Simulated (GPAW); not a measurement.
# MgO (Fm-3m) in GPAW: a series of runs

The runs below take MgO through relaxation of cell and atoms, single point, with PBE+D3(BJ), PBE+D4, PBE, LDA.

All numbers are computed with GPAW 26.7.0; they aren't measurements. Logs are shortened: lines on timing, memory, paths and dates and some standing lists are left out, and cuts for length are marked. The log counts tension as positive stress, the text compression.

**Experimental background.**

From “Electronic structure of alkaline earth and post-transition metal oxides”, 2009, arxiv:0908.1581, for a bulk crystal of MgO: band gap 7.83 eV.

The runs below are set against these values where they give the same quantity.

### Step 1. Starting point

Symmetry: Fm-3m, No. 225, cubic system. Conventional cell: a = 4.194 Å, b = 4.194 Å, c = 4.194 Å, α = 90.00°, β = 90.00°, γ = 90.00°. Mg (site symmetry m-3m) is surrounded by 6 O at 2.10 Å. O (site symmetry m-3m) has 6 Mg at 2.10 Å as nearest neighbours.

The cell is a database's computed one.

### Step 2. Relaxation of cell and atoms, PBE+D3(BJ)

File run.py:

```python
from ase.calculators.mixing import SumCalculator
from ase.filters import FrechetCellFilter
from ase.io import read, write
from ase.optimize import LBFGS
from dftd3.ase import DFTD3
from gpaw import GPAW, PW

atoms = read('POSCAR')

calc = GPAW(mode=PW(800),
            xc='PBE',
            kpts={'size': (11, 11, 11), 'gamma': True},
            occupations={'name': 'fermi-dirac', 'width': 0.05},
            nbands=16,
            convergence={'density': 1e-05, 'forces': 0.0001},
            maxiter=150,
            txt='gpaw.txt')
atoms.calc = SumCalculator([calc, DFTD3(method='pbe', damping='d3bj')])
opt = LBFGS(FrechetCellFilter(atoms), trajectory='relax.traj', logfile='-')
done = opt.run(fmax=0.02, steps=40)
calc.write('gs.gpw')
write('result.traj', atoms)
print('Converged:', done)
print('Cell:', atoms.cell.cellpar().round(4))
print('Volume:', round(atoms.get_volume(), 4))
print(atoms.get_scaled_positions().round(5))
```

File POSCAR:

```
MgO
1.0
    0.0000000000      2.0970013927      2.0970013927
    2.0970013927      0.0000000000      2.0970013927
    2.0970013927      2.0970013927      0.0000000000
Mg O
1 1
Direct
    0.0000000000      0.0000000000      0.0000000000
    0.5000000000      0.5000000000      0.5000000000
```

Potentials or basis: GPAW PAW data sets (gpaw-data 1.2.1), pw.

Command:

```bash
> OMP_NUM_THREADS=1 python run.py
```

gpaw.txt:

```text
__  _  _
 | _ |_)|_||  |
 |__||  | ||/\| - 26.7.0

Input parameters:
  mode=PW(ecut=800.0),
  convergence={'density': 1e-05, 'forces': 0.0001},
  kpts=MonkhorstPack(size=(11, 11, 11), gamma=True),
  maxiter=150,
  nbands=16,
  occupations=Occupations(name='fermi-dirac', width=0.05),
  xc=XC(name='PBE')

Diagonalizing LCAO Hamiltonian
Converting LCAO to pw mode

              O

       Mg

Atoms  # Å, Bohr magnetons
|   | symbol |        x |        y |        z |    initial magnetic moments |
|---|--------|----------|----------|----------|-----------------------------|
| 0 |     Mg | 0.000000 | 0.000000 | 0.000000 | ( 0.0000,  0.0000,  0.0000) |
| 1 |      O | 2.097001 | 2.097001 | 2.097001 | ( 0.0000,  0.0000,  0.0000) |

Unit cell  # Å
| periodic |        x |        y |        z |  lengths |    angles |
|----------|----------|----------|----------|----------|-----------|
|      yes | 0.000000 | 2.097001 | 2.097001 | 2.965608 | 60.000000 |
|      yes | 2.097001 | 0.000000 | 2.097001 | 2.965608 | 60.000000 |
|      yes | 2.097001 | 2.097001 | 0.000000 | 2.965608 | 60.000000 |

Number of symmetries: 48
Symmetry operations  # r_c * U_cc + t_c -> r_c
|    | kind |            matrix            |
|----|------|------------------------------|
|  0 |  σ   |  1, 0, 0,  1, 0,-1,  1,-1, 0 |
|  1 |  C2  |  1, 0, 0,  1,-1, 0,  1, 0,-1 |
|  2 |  E   |  1, 0, 0,  0, 1, 0,  0, 0, 1 |
|  3 |  σ   |  1, 0, 0,  0, 0, 1,  0, 1, 0 |
|  4 |  C4  |  1, 0,-1,  1, 0, 0,  1,-1, 0 |
|  5 |  S6  |  1, 0,-1,  1,-1, 0,  1, 0, 0 |
|  6 |  σ   |  1, 0,-1,  0, 1,-1,  0, 0,-1 |
|  7 |  C3  |  1, 0,-1,  0, 0,-1,  0, 1,-1 |
|  8 |  S6  |  1,-1, 0,  1, 0, 0,  1, 0,-1 |
|  9 |  C4  |  1,-1, 0,  1, 0,-1,  1, 0, 0 |
| 10 |  C3  |  1,-1, 0,  0,-1, 1,  0,-1, 0 |
| 11 |  σ   |  1,-1, 0,  0,-1, 0,  0,-1, 1 |
| 12 |  σ   |  0, 1, 0,  1, 0, 0,  0, 0, 1 |
| 13 |  C4  |  0, 1, 0,  0, 1,-1, -1, 1, 0 |
[... 224 lines left out ...]
Stress tensor  # eV/Ang^3
|         x |         y |         z |
|-----------|-----------|-----------|
| -0.043482 |  0.000000 |  0.000000 |
|  0.000000 | -0.043482 | -0.000000 |
|  0.000000 | -0.000000 | -0.043482 |

Forces  # eV/Ang
|       x |        y |        z |
|---------|----------|----------|
| 0.00000 | -0.00000 | -0.00000 |  # Mg   0
| 0.00000 | -0.00000 |  0.00000 |  # O    1

Interpolating wave functions to new cell

              O

       Mg

Atoms  # Å, Bohr magnetons
|   | symbol |        x |        y |        z |    initial magnetic moments |
|---|--------|----------|----------|----------|-----------------------------|
| 0 |     Mg | 0.000000 | 0.000000 | 0.000000 | ( 0.0000,  0.0000,  0.0000) |
| 1 |      O | 2.098429 | 2.098429 | 2.098429 | ( 0.0000,  0.0000,  0.0000) |

Unit cell  # Å
| periodic |         x |        y |        z |  lengths |    angles |
|----------|-----------|----------|----------|----------|-----------|
|      yes | -0.000000 | 2.098429 | 2.098429 | 2.967626 | 60.000000 |
|      yes |  2.098429 | 0.000000 | 2.098429 | 2.967626 | 60.000000 |
|      yes |  2.098429 | 2.098429 | 0.000000 | 2.967626 | 60.000000 |

Number of symmetries: 48
Symmetry operations  # r_c * U_cc + t_c -> r_c
|    | kind |            matrix            |
|----|------|------------------------------|
|  0 |  σ   |  1, 0, 0,  1, 0,-1,  1,-1, 0 |
|  1 |  C2  |  1, 0, 0,  1,-1, 0,  1, 0,-1 |
|  2 |  E   |  1, 0, 0,  0, 1, 0,  0, 0, 1 |
|  3 |  σ   |  1, 0, 0,  0, 0, 1,  0, 1, 0 |
|  4 |  C4  |  1, 0,-1,  1, 0, 0,  1,-1, 0 |
|  5 |  S6  |  1, 0,-1,  1,-1, 0,  1, 0, 0 |
|  6 |  σ   |  1, 0,-1,  0, 1,-1,  0, 0,-1 |
|  7 |  C3  |  1, 0,-1,  0, 0,-1,  0, 1,-1 |
|  8 |  S6  |  1,-1, 0,  1, 0, 0,  1, 0,-1 |
|  9 |  C4  |  1,-1, 0,  1, 0,-1,  1, 0, 0 |
| 10 |  C3  |  1,-1, 0,  0,-1, 1,  0,-1, 0 |
| 11 |  σ   |  1,-1, 0,  0,-1, 0,  0,-1, 1 |
| 12 |  σ   |  0, 1, 0,  1, 0, 0,  0, 0, 1 |
| 13 |  C4  |  0, 1, 0,  0, 1,-1, -1, 1, 0 |
[... 221 lines left out ...]
Stress tensor  # eV/Ang^3
|         x |         y |         z |
|-----------|-----------|-----------|
| -0.041203 | -0.000000 | -0.000000 |
| -0.000000 | -0.041203 |  0.000000 |
| -0.000000 |  0.000000 | -0.041203 |

Forces  # eV/Ang
|        x |       y |        z |
|----------|---------|----------|
| -0.00000 | 0.00000 | -0.00000 |  # Mg   0
|  0.00000 | 0.00000 |  0.00000 |  # O    1

Interpolating wave functions to new cell

              O

       Mg

Atoms  # Å, Bohr magnetons
|   | symbol |        x |        y |        z |    initial magnetic moments |
|---|--------|----------|----------|----------|-----------------------------|
| 0 |     Mg | 0.000000 | 0.000000 | 0.000000 | ( 0.0000,  0.0000,  0.0000) |
| 1 |      O | 2.103962 | 2.103962 | 2.103962 | ( 0.0000,  0.0000,  0.0000) |

Unit cell  # Å
| periodic |         x |         y |         z |  lengths |    angles |
|----------|-----------|-----------|-----------|----------|-----------|
|      yes | -0.000000 |  2.103962 |  2.103962 | 2.975452 | 60.000000 |
|      yes |  2.103962 | -0.000000 |  2.103962 | 2.975452 | 60.000000 |
|      yes |  2.103962 |  2.103962 | -0.000000 | 2.975452 | 60.000000 |

Number of symmetries: 48
Symmetry operations  # r_c * U_cc + t_c -> r_c
|    | kind |            matrix            |
|----|------|------------------------------|
|  0 |  σ   |  1, 0, 0,  1, 0,-1,  1,-1, 0 |
|  1 |  C2  |  1, 0, 0,  1,-1, 0,  1, 0,-1 |
|  2 |  E   |  1, 0, 0,  0, 1, 0,  0, 0, 1 |
|  3 |  σ   |  1, 0, 0,  0, 0, 1,  0, 1, 0 |
|  4 |  C4  |  1, 0,-1,  1, 0, 0,  1,-1, 0 |
|  5 |  S6  |  1, 0,-1,  1,-1, 0,  1, 0, 0 |
|  6 |  σ   |  1, 0,-1,  0, 1,-1,  0, 0,-1 |
|  7 |  C3  |  1, 0,-1,  0, 0,-1,  0, 1,-1 |
|  8 |  S6  |  1,-1, 0,  1, 0, 0,  1, 0,-1 |
|  9 |  C4  |  1,-1, 0,  1, 0,-1,  1, 0, 0 |
| 10 |  C3  |  1,-1, 0,  0,-1, 1,  0,-1, 0 |
| 11 |  σ   |  1,-1, 0,  0,-1, 0,  0,-1, 1 |
| 12 |  σ   |  0, 1, 0,  1, 0, 0,  0, 0, 1 |
| 13 |  C4  |  0, 1, 0,  0, 1,-1, -1, 1, 0 |
[... 222 lines left out ...]
Stress tensor  # eV/Ang^3
|         x |         y |         z |
|-----------|-----------|-----------|
| -0.032575 |  0.000000 |  0.000000 |
|  0.000000 | -0.032575 |  0.000000 |
|  0.000000 |  0.000000 | -0.032575 |

Forces  # eV/Ang
|        x |       y |        z |
|----------|---------|----------|
| -0.00000 | 0.00000 |  0.00000 |  # Mg   0
|  0.00000 | 0.00000 | -0.00000 |  # O    1

# Writing to gs.gpw (mode='')
```

stdout:

```text
Step          Energy          fmax
LBFGS:    0      -12.789414        0.095259
LBFGS:    1      -12.789789        0.075701
LBFGS:    2      -12.790547        0.000998
Converged: True
Cell: [ 2.9755  2.9755  2.9755 60.     60.     60.    ]
Volume: 18.627
[[0.  0.  0. ]
 [0.5 0.5 0.5]]
```

Wall time 18 s (1 thread of Intel Xeon 6975P-C (Granite Rapids), shared host); peak memory 0.2 GiB.

Results:

| Property | Result |
| --- | --- |
| Free energy | -12.7905 eV |
| Relaxed volume | 9.31 Å³/atom |
| Relaxed cell | a = 2.975 Å, b = 2.975 Å, c = 2.975 Å, α = 60.00°, β = 60.00°, γ = 60.00° |
| Space group after relaxing (to 0.05 Å) | Fm-3m (No. 225) |
| Energy gained by relaxing | 0.6 meV/atom |
| Ionic steps | 3 |
| Pressure after relaxing | 0.0 GPa |
| Band gap on the k mesh | 4.80 eV, direct |
| Dispersion energy per atom | -0.294 eV |

The path:
```
step  energy change (eV)  largest force (eV/Å)  pressure (GPa)  volume (Å³)
   1              0.0000                0.0000            1.66        18.44
   2             -0.0004                0.0000            1.31        18.48
   3             -0.0011                0.0000            0.02        18.63
```

Final structure:
```
Mg O
1.0
     0.00000    2.10396    2.10396
     2.10396    0.00000    2.10396
     2.10396    2.10396    0.00000
Mg O
1 1
Direct
  0.00000 0.00000 0.00000
  0.50000 0.50000 0.50000
```

Levels at points of the mesh, in eV from the valence-band top:
| k point | band 4 | band 5 | band 6 | band 7 | band 8 | band 9 | band 10 | band 11 | band 12 |
| --- | --- | --- | --- | --- | --- | --- | --- | --- | --- |
| (0.00, 0.00, 0.00) | -39.14 | -17.23 | 0.00 | 0.00 | 0.00 | 4.80 | 15.85 | 15.85 | 15.85 |

Caveat: the real-space grid changes only in steps as the cell moves.

### Step 3. Relaxation of cell and atoms, PBE+D4

run.py, as its differences from that of step 2:

```diff
@@ -3,4 +3,4 @@
 from ase.io import read, write
-from ase.optimize import LBFGS
-from dftd3.ase import DFTD3
+from ase.optimize import BFGS
+from dftd4.ase import DFTD4
 from gpaw import GPAW, PW
@@ -17,5 +17,5 @@
             txt='gpaw.txt')
-atoms.calc = SumCalculator([calc, DFTD3(method='pbe', damping='d3bj')])
-opt = LBFGS(FrechetCellFilter(atoms), trajectory='relax.traj', logfile='-')
-done = opt.run(fmax=0.02, steps=40)
+atoms.calc = SumCalculator([calc, DFTD4(method='pbe')])
+opt = BFGS(FrechetCellFilter(atoms), trajectory='relax.traj', logfile='-')
+done = opt.run(fmax=0.02, steps=60)
 calc.write('gs.gpw')
```

POSCAR is that of step 2.

Potentials or basis: GPAW PAW data sets (gpaw-data 1.2.1), pw.

Command:

```bash
> OMP_NUM_THREADS=1 python run.py
```

Wall time 43 s (1 thread of Intel Xeon 6975P-C (Granite Rapids), shared host); peak memory 0.25 GiB.

The run converged. Its results:

| Item | Value |
| --- | --- |
| Free energy | -12.5373 eV |
| Relaxed volume | 9.43 Å³/atom |
| Relaxed cell | a = 2.988 Å, b = 2.988 Å, c = 2.988 Å, α = 60.00°, β = 60.00°, γ = 60.00° |
| Space group after relaxing (to 0.05 Å) | Fm-3m (No. 225) |
| Energy gained by relaxing | 2.6 meV/atom |
| Ionic steps | 3 |
| Pressure after relaxing | 0.1 GPa |
| Band gap on the k mesh | 4.68 eV, direct |
| Dispersion energy per atom | -0.164 eV |

The path:
| step | energy change (eV) | largest force (eV/Å) | pressure (GPa) | volume (Å³) |
| --- | --- | --- | --- | --- |
| 1 | 0.0000 | 0.0000 | 3.72 | 18.44 |
| 2 | -0.0019 | 0.0000 | 2.94 | 18.53 |
| 3 | -0.0053 | 0.0000 | 0.06 | 18.86 |

Final structure:
```
Mg O
1.0
     0.00007    2.11267    2.11267
     2.11267    0.00007    2.11267
     2.11267    2.11267    0.00007
Mg O
1 1
Direct
  0.00000 0.00000 0.00000
  0.50000 0.50000 0.50000
```

Levels at points of the mesh, in eV from the valence-band top:
```
           k point  band 5  band 6  band 7  band 8  band 9  band 10  band 11  band 12
(0.00, 0.00, 0.00)  -17.17    0.00    0.00    0.00    4.68    15.78    15.78    15.78
```

Caveat: the real-space grid changes only in steps as the cell moves.

### Step 4. Single point, PBE

File run.py:

```python
from ase.dft.bandgap import bandgap
from ase.io import read, write
from ase.units import GPa
from gpaw import GPAW, PW

atoms = read('POSCAR')

calc = GPAW(mode=PW(800),
            xc='PBE',
            kpts={'size': (11, 11, 11), 'gamma': True},
            occupations={'name': 'methfessel-paxton', 'order': 0, 'width': 0.011},
            nbands=16,
            convergence={'density': 1e-05, 'energy': 1e-05},
            maxiter=150,
            txt='gpaw.txt')
atoms.calc = calc
energy = atoms.get_potential_energy()
forces = atoms.get_forces()
stress = atoms.get_stress()
calc.write('gs.gpw')
write('result.traj', atoms)
print(f'Energy: {energy:.6f} eV')
print('Forces (eV/A):')
print(forces.round(4))
print('Stress (GPa):', (stress / GPa).round(3))
print('Fermi level:', round(calc.get_fermi_level(), 4), 'eV')
print(f'Gap: {bandgap(calc)[0]:.4f} eV, direct: {bandgap(calc, direct=True)[0]:.4f} eV')
```

POSCAR is that of step 3.

Command:

```bash
> OMP_NUM_THREADS=1 python run.py
```

It took 7.9 s on 1 thread of Intel Xeon 6975P-C (Granite Rapids), shared host; peak memory 0.16 GiB.

The run converged. Its results:

```yaml
Free_energy: -12.1958 eV
Pressure: 7.0 GPa
Band_gap_on_the_k_mesh: 4.89 eV, direct
```

Levels at points of the mesh, in eV from the valence-band top:
| k point | band 6 | band 7 | band 8 | band 9 | band 10 | band 11 |
| --- | --- | --- | --- | --- | --- | --- |
| (0.00, 0.00, 0.00) | 0.00 | 0.00 | 0.00 | 4.89 | 15.90 | 15.90 |

(Part 1 of 2 ends here.)
